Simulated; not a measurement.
**ThGa2 (I4_1/amd): zero-pressure volume and bulk modulus with r²SCAN + D3(BJ)-ATM**

One table from this session's results is given with a row withheld; the runs are named, their logs left out.

Method: DFT r²SCAN + D3(BJ)-ATM, scalar-relativistic, plane waves, PAW.

1 further run of the same task is left out (set aside as unsound or not needed).

## The structure to begin with

It takes space group I4_1/amd (No. 141, tetragonal). The conventional cell has a = 4.237 Å, b = 4.237 Å, c = 14.669 Å, α = 90.00°, β = 90.00°, γ = 90.00°. Th (site symmetry -4m2) is surrounded by 12 Ga at 3.24 Å. Around Ga (site symmetry 2mm) lie 3 Ga at 2.44 to 2.45 Å.

As a file:

```
CELL_PARAMETERS angstrom
-2.11855 2.11855 7.33468
2.11855 -2.11855 7.33468
2.11855 2.11855 -7.33468
ATOMIC_POSITIONS crystal
Th 0.00000 0.00000 0.00000
Th 0.75000 0.25000 0.50000
Ga 0.41678 0.41678 0.00000
Ga 0.16678 0.66678 0.50000
Ga 0.33322 0.83322 0.50000
Ga 0.58322 0.58322 0.00000
```

At PBE, an earlier run found 2.11 GPa for this cell of 21.947 Å³/atom (10×10×10 mesh), a metal on this mesh.

Set-up of the first run:

The input, input.yaml:

```yaml
crystal:
  lattice:
    - [-2.1185469556, 2.1185469556, 7.3346771062]
    - [2.1185469556, -2.1185469556, 7.3346771062]
    - [2.1185469556, 2.1185469556, -7.3346771062]
  atoms:
    - { symbol: Th, position: [0.0, 0.0, 0.0] }
    - { symbol: Th, position: [0.75, 0.25, 0.5] }
    - { symbol: Ga, position: [0.4167809923, 0.4167809923, 0.0] }
    - { symbol: Ga, position: [0.1667809923, 0.6667809923, 0.5] }
    - { symbol: Ga, position: [0.3332190077, 0.8332190077, 0.5] }
    - { symbol: Ga, position: [0.5832190077, 0.5832190077, 0.0] }
basis:
  ecutwfc: 500
  ecutrho_ratio: 4
kpoints:
  mp_grid: { grid: [10, 10, 10] }
hamiltonian:
  xc: r2scan
  dispersion: d3bjatm
scf:
  occupations: { method: gaussian, width: 0.05 }
output:
  forces: true
  stress: true
  eigenvalues: true
relax:
  f_tol: 0.02
  max_steps: 40
  cell: { stress_tol: 0.2, fix: [volume] }
```

Launch:

```bash
dft run input.yaml --threads 8 --pin off --max-ram 12288MiB --backend cpu --events-out ev --progress --plain --runs-dir out
```

Among the steps run: At the given cell; Stepping to 22.034 Å³/atom; Stepping to 21.957 Å³/atom; Volume × 0.98 of the new zero; Volume × 1.02 of the new zero; Volume × 0.96 of the new zero; Volume × 1.04 of the new zero.

One of the session's tables, all rows but one given; the rest of the session is left out.

It belongs to the step «Energy and pressure against volume». 

```
volume (Å³/atom)  energy (meV/atom)  pressure (GPa)
          21.079              12.36            4.68
          21.518                  ?               ?
          21.957               0.00            0.00
          22.397               2.77           -1.98
          22.836              10.70           -3.76
```

**Question.** Estimate the row for volume (Å³/atom) = 21.518.

Worked estimate for «energy (meV/atom)». A straight line through the neighbours (21.079, 12.36) and (21.957, 0.00) gives 12.36 + (0.00 − 12.36) × (21.518 − 21.079) / (21.957 − 21.079) = 6.18; a parabola fitted to 3 rows on both sides gives 3.20.

As computed: energy (meV/atom): 2.98; pressure (GPa): 2.21. In «energy (meV/atom)» the line misses by +3.20 and the parabola by +0.22.

Timing: 8 of the runs behind this (inputs of 6 atoms) needed 29 to 54 s of wall time each (median 41 s), on 8 threads of Arm Neoverse V1. Of these: PBE fixed-volume relaxation, 33 s. The hosts were shared, so the times are rough. The program was a development build.
